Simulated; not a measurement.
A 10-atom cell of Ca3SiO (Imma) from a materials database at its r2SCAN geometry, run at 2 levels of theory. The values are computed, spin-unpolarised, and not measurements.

The r2SCAN input:
```yaml
crystal:
  lattice:
    - [-3.3178067425, 4.6940519324, 3.3289041318]
    - [3.3178067425, -4.6940519324, 3.3289041318]
    - [3.3178067425, 4.6940519324, -3.3289041318]
  atoms:
    - { symbol: Ca, position: [0.7147680152, 0.4647680152, 0.25] }
    - { symbol: Ca, position: [0.2852319848, 0.5352319848, 0.75] }
    - { symbol: Ca, position: [0.7678854922, 0.0, 0.2678854922] }
    - { symbol: Ca, position: [0.2321145078, 0.5, 0.2321145078] }
    - { symbol: Ca, position: [0.2321145078, 0.0, 0.7321145078] }
    - { symbol: Ca, position: [0.7678854922, 0.5, 0.7678854922] }
    - { symbol: Si, position: [0.7507525634, 0.0007525634, 0.75] }
    - { symbol: Si, position: [0.2492474366, 0.9992474366, 0.25] }
    - { symbol: O, position: [0.0, 0.5, 0.5] }
    - { symbol: O, position: [0.5, 0.5, 0.0] }
kpoints:
  mp_grid: { grid: [6, 6, 6] }
  band_path:
    path:
      - [0.0, 0.0, 0.0]
      - [0.5, -0.5, 0.5]
      - [0.3748953874, -0.3748953874, 0.6251046126]
      - [-0.3748953874, 0.3748953874, 0.3748953874]
      - [0.375732284, 0.375732284, -0.375732284]
      - [0.624267716, -0.375732284, 0.375732284]
      - [0.0, 0.5, 0.0]
      - [0.25, 0.25, 0.25]
      - [0.5, 0.0, 0.0]
    npoints: 1
hamiltonian:
  xc: r2scan
scf:
  occupations: { method: fermi_dirac, width: 0.02 }
  n_extra_bands: 6
output:
  forces: true
  stress: true
  eigenvalues: true
```

Main results, then, where recorded, the levels near the gap in eV from the Fermi energy (columns number the bands from 0), one row a point of the path (Γ, X, F₀, Σ₀, Λ₀, G₀, R, W, S):
```
Crystal: 10 atoms, lattice volume = 207.377 Å³
Symmetry: 8 space group operations
Space group: Imma (ITA 74)
```
```
Basis set: ecut = 500 eV, 5209 PW (Γ)
Bands: 46, of which v1, the nominal top of the filled ones, is band 40 counted from 1 (39 counted from 0)
k-points: 46 of 216
Free energy (F): -13356.541510 eV
Fermi energy:    8.625083 eV
--- Forces (eV/Å), atoms counted from 1 ---
  atom   1  Ca      0.00000      0.00000      0.00033
  atom   2  Ca      0.00000      0.00000    -0.00033
  atom   3  Ca      0.00000      0.00032      0.00000
  atom   4  Ca      0.00000    -0.00032      0.00000
  atom   5  Ca      0.00000    -0.00032      0.00000
  atom   6  Ca      0.00000      0.00032      0.00000
  atom   7  Si      0.00000      0.00000    -0.00092
  atom   8  Si      0.00000      0.00000      0.00092
  atom   9  O       0.00000      0.00000      0.00000
  atom  10  O       0.00000      0.00000      0.00000
--- Stress (GPa, compression-positive) ---
        0.005464       0.000000       0.000000
        0.000000      -0.009102       0.000000
        0.000000       0.000000       0.001903
  P = ⅓ Tr σ = -0.0006 GPa (-0.006 kbar)
```
```tsv
band_37	band_38	band_39	band_40	band_41	band_42
-0.180	-0.155	-0.146	0.148	0.148	1.024
-1.090	-1.005	-0.989	1.295	1.601	1.902
-1.343	-1.138	-1.043	1.585	1.783	1.966
-1.343	-1.138	-1.043	1.585	1.783	1.966
-1.336	-1.155	-1.045	1.615	1.762	1.911
-1.336	-1.155	-1.045	1.615	1.762	1.911
-1.142	-0.955	-0.953	1.283	1.662	2.002
-1.736	-1.044	-1.044	1.824	1.824	1.912
-1.562	-1.555	-1.546	1.560	1.587	1.645
```

With r2SCAN the gap is 0.29 eV and direct, at Γ.

Task: Another run on the same cell gave
```
Basis set: ecut = 420 eV, 4015 PW (Γ)
Bands: 46, of which v1, the nominal top of the filled ones, is band 40 counted from 1 (39 counted from 0)
k-points: 18 of 64
hybrid outer 1: dexx = +5.955e-2 eV, tail = 1.10e-4 eV
hybrid outer 2: dexx = +1.165e-5 eV, tail = 2.20e-8 eV, Δε = 2.12e-3 eV, ΔF = 2.16e-3 eV/Å
Free energy (F): -13322.778360 eV
Fermi energy:    8.600866 eV
--- Forces (eV/Å), atoms counted from 1 ---
  atom   1  Ca      0.00000      0.00000    -0.00335
  atom   2  Ca      0.00000      0.00000      0.00335
  atom   3  Ca      0.00000      0.00238      0.00000
  atom   4  Ca      0.00000    -0.00238      0.00000
  atom   5  Ca      0.00000    -0.00238      0.00000
  atom   6  Ca      0.00000      0.00238      0.00000
  atom   7  Si      0.00000      0.00000    -0.00176
  atom   8  Si      0.00000      0.00000      0.00176
  atom   9  O       0.00000      0.00000      0.00000
  atom  10  O       0.00000      0.00000      0.00000
--- Stress (GPa, compression-positive) ---
        0.283664       0.000000       0.000000
        0.000000       0.265030       0.000000
        0.000000       0.000000       0.274308
  P = ⅓ Tr σ = 0.2743 GPa (2.743 kbar)
```
```tsv
band_37	band_38	band_39	band_40	band_41	band_42
-0.319	-0.294	-0.290	0.288	0.290	1.384
-1.229	-1.161	-1.147	1.509	1.928	2.052
-1.538	-1.331	-1.184	1.842	2.214	2.223
-1.538	-1.331	-1.184	1.842	2.214	2.223
-1.532	-1.347	-1.186	1.894	2.155	2.192
-1.532	-1.347	-1.186	1.894	2.155	2.192
-1.284	-1.108	-1.105	1.495	2.006	2.114
-2.001	-1.192	-1.192	2.110	2.110	2.305
-1.819	-1.817	-1.809	1.878	1.903	1.986
```
Which level of theory and mesh gave it?

Result: It is HSE06, judged by the exchange loop and the size of the gap (a near hybrid could fit too), on 4×4×4; the blocks that differ from the first input, but for the band path:
```yaml
kpoints:
  mp_grid: { grid: [4, 4, 4] }
hamiltonian:
  xc: hse06
```
The HSE06 gap is direct at Γ: 0.58 eV. The mean stress, +0.3 GPa, is small, and the program warns that its thresholds are loose for a hybrid's stress.

The hybrids run on coarser meshes, which limits their stresses and small splittings of levels.

Totals of different functionals can't be compared.

The meshes of the hybrids are coarse, so their gaps aren't converged to the digits shown.

Timing: 5 timed runs behind this (inputs of 10 atoms) took 12 s to 3 min of wall time each (median 29 s), on 4 threads of Arm Neoverse V2. For example: r2SCAN single point, 15 s; r2SCAN relaxation, 81 s; HSE06 single point, 3 min. Launch command: `dft run input.yaml --threads 4 --pin off --max-ram 6451MiB --backend cpu --events-out ev --progress --plain --runs-dir out`. This isn't a like-for-like benchmark. The hosts were shared, so the times are rough. The program was a development build.
